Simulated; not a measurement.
**SrC$_{2}$: strain energy, fitted**

SrC$_{2}$, I4/mmm, a = 4.050 Å, c = 6.744 Å. The structure is a COD entry; whether it is the stable form wasn't checked. The program: PBEsol, PAW, 420 eV, Γ-centred 8×8×4 mesh on 6 atoms, Gaussian smearing 0.02 eV; no spin polarisation. Series: biaxial strain in the a-b plane, c and atoms relaxed; x is the strain in per cent. y is the free energy over the unstrained cell, V0 = 18.437 Å³/atom.

| x (%) | y (meV/atom) |
| --- | --- |
| -6.0 | ? |
| -4.0 | 25.51 |
| -2.0 | 5.89 |
| 0.0 | 0.00 |
| 2.0 | 5.11 |
| 4.0 | 18.95 |
| 6.0 | 39.65 |

Q: Fit y = c2 x² + c3 x³ to the other rows, turn c2 into a modulus, and predict the missing energy.

A: Least squares on the rows shown. y = 1.3939 x² − 0.049119 x³. In eV per unit strain² c2 is 13.94; M is the biaxial modulus (E = M V0 ε²): 13.94 × 160.2 / (18.437) = 121 GPa. At x = -6.0 the fit asked for gives 60.79 meV/atom. The run gave 62.11 meV/atom, so the fit is 1.32 meV/atom too low, 2.1 % of the span of the series, against an rms of 0.11 meV/atom on the fitted rows. The row lies outside the fitted range. With a term in x⁴ added, a fit to the same known rows predicts 61.79 meV/atom, so most of the miss is curvature that the known rows already hold.

Run times: 14 of the runs behind this (inputs of 6 atoms) took 2.8 to 56 s of wall time each (median 17 s), on one thread of AMD EPYC 9R45 (Zen 5) or Arm Neoverse V2. Of these: PBEsol single point, 2.8 s; PBEsol cell relaxation (6 runs), 41 to 56 s each. This isn't a like-for-like benchmark. The hosts were shared, so the times are rough. The program was a development build.
